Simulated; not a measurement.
## Calculated with an electronic-structure code: YTe, vacancy hop by nudged elastic band

Input:

```yaml
crystal:
  lattice:
    - [0.0, 6.05325, 6.05325]
    - [6.05325, 0.0, 6.05325]
    - [6.05325, 6.05325, 0.0]
  atoms:
    - { symbol: "Y", position: [0.00232005, 0.00480647, -0.00070916] }
    - { symbol: Te, position: [0.25300351, 0.25030442, 0.24818282] }
    - { symbol: "Y", position: [-0.0019244, -0.00036295, 0.50260619] }
    - { symbol: "Y", position: [0.0003785, 0.50644125, -0.00905012] }
    - { symbol: Te, position: [0.2520738, 0.7496736, 0.25002919] }
    - { symbol: "Y", position: [-0.00047418, 0.50189324, 0.50072975] }
    - { symbol: Te, position: [0.24765371, 0.75254205, 0.74671143] }
    - { symbol: "Y", position: [0.49806899, 0.00155507, -0.00136162] }
    - { symbol: Te, position: [0.75037459, 0.25182477, 0.24898962] }
    - { symbol: "Y", position: [0.49684606, -0.00069781, 0.49858509] }
    - { symbol: Te, position: [0.75100045, 0.25133079, 0.74556629] }
    - { symbol: "Y", position: [0.50174612, 0.4980868, 0.00150019] }
    - { symbol: Te, position: [0.75068652, 0.75016321, 0.2483501] }
    - { symbol: "Y", position: [0.49900394, 0.49848108, 0.50169552] }
    - { symbol: Te, position: [0.74761026, 0.74874751, 0.74971916] }
kpoints:
  mp_grid: { grid: [2, 2, 2] }
magnetization:
  spin_polarized: false
scf:
  occupations: { method: gaussian, width: 0.1 }
hamiltonian:
  pseudopotentials: { kind: paw }
  xc: pbe
basis:
  ecutwfc: 420
neb:
  images: 3
  relax_end_points: true
  climbing: true
  f_tol: 0.1
  max_iterations: 40
  order_check: false
  final_atoms:
    - { symbol: "Y", position: [0.00232005, 0.00480647, -0.00070916] }
    - { symbol: Te, position: [0.25300351, 0.25030442, 0.24818282] }
    - { symbol: "Y", position: [-0.0019244, -0.00036295, 0.50260619] }
    - { symbol: "Y", position: [0.0003785, 0.50644125, -0.00905012] }
    - { symbol: Te, position: [0.2520738, 0.7496736, 0.25002919] }
    - { symbol: "Y", position: [-0.00047418, 0.50189324, 0.50072975] }
    - { symbol: Te, position: [0.24765371, 0.75254205, 0.74671143] }
    - { symbol: "Y", position: [0.49806899, 0.00155507, -0.00136162] }
    - { symbol: Te, position: [0.75037459, 0.25182477, 0.24898962] }
    - { symbol: "Y", position: [0.49684606, -0.00069781, 0.49858509] }
    - { symbol: Te, position: [0.75100045, 0.25133079, 0.74556629] }
    - { symbol: "Y", position: [0.50174612, 0.4980868, 0.00150019] }
    - { symbol: Te, position: [0.75068652, 0.75016321, 0.2483501] }
    - { symbol: "Y", position: [0.49900394, 0.49848108, 0.50169552] }
    - { symbol: Te, position: [0.24889292, 1.2450142, 0.75686538] }
```

The command:

```bash
dft run input.yaml --threads 4 --pin off --max-ram 8192MiB --backend cpu --events-out ev --progress --plain --runs-dir out
```

Origin of the cell: a database entry, scaled a little.

The cell is 2×2×2 cells of YTe with one Te taken out; atom 15 (Te) hops into the empty site, 4.26 Å away before the end points are relaxed. All atoms were shaken by about 0.02 Å first.

Output (shortened):

```
SCF iter   1: F=—  HF=-79666.726663 eV  Δρ=2.46e-3  dr2=1.14e-1
SCF iter   2: F=—  HF=-79666.719855 eV  Δρ=1.80e-3  dr2=6.85e-2
SCF iter   3: F=—  HF=-79666.708041 eV  Δρ=6.38e-4  dr2=1.17e-2
[… 2 lines left out …]
SCF iter   6: F=—  HF=-79666.705398 eV  Δρ=2.70e-5  dr2=5.14e-6
SCF iter   7: F=—  HF=-79666.705398 eV  Δρ=7.16e-6  dr2=4.06e-7
SCF iter   8: F=-79666.705398 eV  HF=-79666.705398 eV  Δρ=1.97e-6  dr2=3.11e-8
NEB iter   1: max|band force component| = 5.412e0 eV/Å  barrier→ = 5.4147 eV  barrier← = 5.4149 eV  Δτ_max = 0.2000 Å  (44 SCF iters)
NEB iter   2: max|band force component| = 1.716e0 eV/Å  barrier→ = 3.1703 eV  barrier← = 3.1705 eV  Δτ_max = 0.1670 Å  (27 SCF iters)
NEB iter   3: max|band force component| = 4.383e-1 eV/Å  barrier→ = 2.6866 eV  barrier← = 2.6868 eV  CI = image 2  Δτ_max = 0.1929 Å  (24 SCF iters)
NEB iter   4: max|band force component| = 1.283e-1 eV/Å  barrier→ = 2.5164 eV  barrier← = 2.5166 eV  CI = image 2  Δτ_max = 0.1062 Å  (27 SCF iters)
NEB iter   5: max|band force component| = 1.359e-1 eV/Å  barrier→ = 2.4994 eV  barrier← = 2.4996 eV  CI = image 2  Δτ_max = 0.0526 Å  (27 SCF iters)
NEB iter   6: max|band force component| = 7.916e-2 eV/Å  barrier→ = 2.4895 eV  barrier← = 2.4897 eV  CI = image 2  Δτ_max = 0.0520 Å  (24 SCF iters)
NEB iter   7: max|band force component| = 1.240e-1 eV/Å  barrier→ = 2.4726 eV  barrier← = 2.4728 eV  CI = image 2  Δτ_max = 0.0518 Å  (8 SCF iters)
NEB iter   8: max|band force component| = 1.582e-1 eV/Å  barrier→ = 2.4481 eV  barrier← = 2.4483 eV  CI = image 2  Δτ_max = 0.0519 Å  (24 SCF iters)
NEB iter   9: max|band force component| = 2.188e-1 eV/Å  barrier→ = 2.4200 eV  barrier← = 2.4202 eV  CI = image 2  Δτ_max = 0.0519 Å  (24 SCF iters)
NEB iter  10: max|band force component| = 2.543e-1 eV/Å  barrier→ = 2.3939 eV  barrier← = 2.3941 eV  CI = image 2  Δτ_max = 0.1034 Å  (24 SCF iters)
NEB iter  11: max|band force component| = 2.087e-1 eV/Å  barrier→ = 2.3543 eV  barrier← = 2.3545 eV  CI = image 2  Δτ_max = 0.1001 Å  (24 SCF iters)
NEB iter  12: max|band force component| = 1.522e-1 eV/Å  barrier→ = 2.3486 eV  barrier← = 2.3488 eV  CI = image 2  Δτ_max = 0.0505 Å  (24 SCF iters)
NEB iter  13: max|band force component| = 1.097e-1 eV/Å  barrier→ = 2.3338 eV  barrier← = 2.3340 eV  CI = image 2  Δτ_max = 0.0283 Å  (24 SCF iters)
NEB iter  14: max|band force component| = 7.138e-2 eV/Å  barrier→ = 2.3293 eV  barrier← = 2.3295 eV  CI = image 2  Δτ_max = 0.0845 Å  (19 SCF iters)
NEB iter  15: max|band force component| = 1.045e-1 eV/Å  barrier→ = 2.3243 eV  barrier← = 2.3245 eV  CI = image 2  Δτ_max = 0.0261 Å  (8 SCF iters)
NEB iter  16: max|band force component| = 2.947e-2 eV/Å  barrier→ = 2.3224 eV  barrier← = 2.3227 eV  CI = image 2  Δτ_max = 0.0000 Å  (21 SCF iters)
--- NEB band (5 images, 16 band iterations, 373 SCF iterations, 209 more in tests of the images' electronic states and relaxations of end points) ---
  forward barrier  = 2.322442 eV
  backward barrier = 2.322653 eV
  lagrangian_above_aufbau_ev (what the smearing adds, to first order; not taken off the barriers): saddle image -0.035888 eV, end points -0.018917 and -0.019265 eV
  climbing image's point = of an order that was not read
  energies are F+E_penalty+E_count in eV, relative to image 0
  image     s (Å)  Δ vs image 0  max|band force component| (eV/Å)
      0    0.0000      0.000000                                 —
      1    1.4017      0.767540                          2.713e-2
  *   2    2.8039      2.322442                          2.947e-2
      3    4.2108      0.760060                          2.723e-2
      4    5.6171     -0.000211                                 —
```

The converged band:

```tsv
image	path over all atoms (Å)	ΔF (eV)	Te x	y	z (Å)
0	0.00	0.000	9.26	8.89	9.08
1	1.40	0.768	9.65	8.50	8.98
2	2.80	2.322	10.59	7.56	9.16
3	4.21	0.760	11.54	6.62	8.98
4	5.62	0.000	11.92	6.23	9.08
```

Relaxed start, forces in eV/Å:

```xyz
15
Lattice="0.000 6.053 6.053 6.053 0.000 6.053 6.053 6.053 0.000" Properties=species:S:1:pos:R:3:forces:R:3 pbc="T T T" image=0
Y     0.213   -0.223    0.070   -0.008    0.011    0.012
Te    3.192    2.852    3.029    0.002   -0.003    0.008
Y     2.789    3.256    0.027   -0.003    0.001   -0.006
Y     2.658   -0.167    3.037   -0.004   -0.002   -0.007
Te    5.855    2.823    6.078    0.002    0.005   -0.003
Y     6.211    3.385    3.034    0.003    0.005    0.000
Te    9.273    6.242    6.080   -0.002    0.000   -0.005
Y     0.202    3.161    3.035   -0.011    0.000   -0.003
Te    3.218    6.243    6.048    0.006   -0.002   -0.007
Y     2.883    5.842    3.037   -0.001    0.012   -0.002
Te    5.855    8.878    6.045    0.000   -0.006   -0.004
Y     2.787    3.257    6.030    0.007   -0.006    0.008
Te    5.903    6.194    9.080    0.004   -0.003    0.001
Y     6.264    5.832    5.977    0.000   -0.001    0.008
Te    9.260    8.891    9.083    0.006   -0.009   -0.001
```

Highest image (2), forces in eV/Å:

```xyz
15
Lattice="0.000 6.053 6.053 6.053 0.000 6.053 6.053 6.053 0.000" Properties=species:S:1:pos:R:3:forces:R:3 pbc="T T T" image=2
Y    -0.124    0.116   -0.193   -0.001    0.001   -0.004
Te    3.264    2.782    2.789   -0.014    0.014    0.006
Y     3.076    2.970   -0.495   -0.001    0.001   -0.001
Y     2.839   -0.193    3.245    0.001    0.001    0.000
Te    6.133    3.101    6.261    0.002    0.002    0.007
Y     6.239    3.207    3.245   -0.001   -0.001    0.000
Te    8.998    5.966    6.261   -0.002   -0.002    0.007
Y     0.411    3.432    3.294    0.029    0.029   -0.008
Te    2.931    5.952    6.283   -0.006   -0.006    0.008
Y     2.614    5.635    3.294   -0.029   -0.029   -0.008
Te    6.148    9.169    6.283    0.006    0.006    0.008
Y     3.149    2.897    5.860    0.001   -0.001   -0.004
Te    5.815    6.285    8.842    0.014   -0.014    0.006
Y     6.002    6.097    5.558    0.001   -0.001   -0.001
Te   10.592    7.560    9.159    0.000    0.000   -0.017
```

Relaxed end, forces in eV/Å:

```xyz
15
Lattice="0.000 6.053 6.053 6.053 0.000 6.053 6.053 6.053 0.000" Properties=species:S:1:pos:R:3:forces:R:3 pbc="T T T" image=4
Y     0.236   -0.241   -0.020    0.000   -0.001    0.001
Te    3.177    2.873    3.031   -0.010    0.010   -0.001
Y     2.813    3.235   -0.071    0.000    0.000    0.005
Y     2.867   -0.373    3.031    0.001    0.000    0.000
Te    5.859    2.826    6.074    0.001   -0.001   -0.001
Y     6.423    3.181    3.031   -0.003   -0.001    0.000
Te    9.275    6.242    6.074    0.001    0.000   -0.001
Y     0.142    3.225    3.031    0.005   -0.005    0.000
Te    3.222    6.242    6.041    0.003    0.000    0.001
Y     2.824    5.907    3.031    0.004   -0.005    0.000
Te    5.859    8.880    6.041    0.001   -0.002    0.001
Y     2.814    3.235    6.132   -0.001    0.000   -0.004
Te    5.886    6.215    9.084    0.001   -0.001   -0.001
Y     6.289    5.813    6.082    0.000    0.000    0.001
Te   11.925    6.230    9.084   -0.004    0.005   -0.001
```

Barrier of this path: 2.32 eV forwards, 2.32 eV backwards, after 16 band iterations.

Caveats: no spin-orbit coupling, though heavy elements are present; the k mesh is coarse if the cell is a metal; a small cell with a neutral vacancy and no spin, whose shape can make like sites unlike; the cell is held at a rescaled volume, and strain moves barriers; the hop was drawn among near neighbours and need not be the easiest path; few images and a loose tolerance, and neither the top nor the ends were tested for their order.

It ran for 7.7 min on 4 threads of Arm Neoverse V2, with other jobs on the host, peak memory 2.4 GiB, from the program's own first density.
